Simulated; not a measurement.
Crystal: SiRu.

```
CELL_PARAMETERS angstrom
2.91612 0.00000 0.00000
0.00000 2.91612 0.00000
0.00000 0.00000 2.91612
ATOMIC_POSITIONS crystal
Ru 0.00000 0.00000 0.00000
Si 0.50000 0.50000 0.50000
```

The cell comes from a database or a generator and needn't be the stable form of this composition.

```yaml
Program: an electronic-structure code
Task: relaxation of cell and atoms
Functional: PBE
Potentials_or_basis: built-in PAW
Cutoff: "420 eV (not typed: the program's choice for these potentials)"
k_mesh: 7 × 7 × 7
Occupations: fermi-dirac, width 0.05 eV
Spin: spin-orbit coupling, no magnetisation
```

At the start: volume 12.40 Å³/atom.

Task: Where does the relaxation end?

Result: It ends after 4 steps and the volume is 12.72 Å³/atom (+2.6 %); space group Pm-3m (No. 221, to 0.05 Å).

Step by step:
```tsv
step	energy change (eV)	largest force (eV/Å)	volume (Å³)
1	0.0000	0.0000	24.80
2	-0.0125	0.0000	25.52
3	-0.0128	0.0000	25.43
4	-0.0130	0.0000	25.43
```

Final structure:
```
Ru Si
1.0
     2.94083    0.00000    0.00000
     0.00000    2.94083    0.00000
     0.00000    0.00000    2.94083
Ru Si
1 1
Cartesian
  0.0000 0.0000 0.0000
  1.4704 1.4704 1.4704
```

Caveat: the plane-wave basis is chosen anew once the cell has moved, so the energies of steps on either side of that aren't comparable.

The PBE cell relaxation with spin-orbit coupling behind this (2 atoms in its input) took 5.8 s (wall time) on 2 threads of Arm Neoverse V1, with a peak memory of 0.36 GiB. The command was `dft run input.yaml --threads 2 --pin off --max-ram 5632MiB --backend cpu --events-out ev --progress --plain --runs-dir out`. The host was shared, and the program was a development build.
